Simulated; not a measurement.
# Two runs on MgSc

Structure from Materials Project entry mp-1174 (possibly hypothetical), not relaxed further. The listed cell was then made from it by scaling, straining or moving an atom.

First run: DFT, r2SCAN, PAW with the program's default frozen-core files, scalar-relativistic.

Command: `dft run input.yaml --threads 1 --pin off --max-ram 2048MiB --backend cpu --events-out ev --progress --plain --runs-dir out` The run took about 6.9 s on 1 thread of a shared machine.

```yaml
crystal:
  lattice:
    - [3.6437783942, 0.0, 0.0]
    - [0.0, 3.6437783942, 0.0]
    - [0.0, 0.0, 3.6437783942]
  atoms:
    - { symbol: Mg, position: [0.0, 0.0, 0.0] }
    - { symbol: Sc, position: [0.5, 0.5, 0.5] }
kpoints:
  mp_grid: { grid: [11, 11, 11] }
scf:
  occupations: { method: fermi_dirac, width: 0.03 }
hamiltonian:
  xc: r2scan
  pseudopotentials: { kind: paw }
output:
  forces: true
  stress: true
  eigenvalues: true
  efg: { contact_densities: true }
```

Result: converged; pressure -1.85 GPa; 6 SCF iterations.

Spin polarisation is left out, and whether a magnetic state lies lower isn't shown here.

The input is then changed:

```diff
@@ -11,7 +11,9 @@
 scf:
   occupations: { method: fermi_dirac, width: 0.03 }
+  initial_density: { chi_scale: 0.3 }
 hamiltonian:
   xc: r2scan
   pseudopotentials: { kind: paw }
+  hubbard: { sites: [{ species: Sc, l: d, u_eff: 6.0 }], double_counting: fll }
 output:
   forces: true
@@ -19,3 +21,7 @@
   eigenvalues: true
   efg: { contact_densities: true }
+  write_density: true
+  write_potential: true
+  elf: true
+  volumetric_format: npy
```

(1) Predict the outcome of the changed run.

Answers

(1) It converged; pressure 4.54 GPa; 36 SCF iterations.
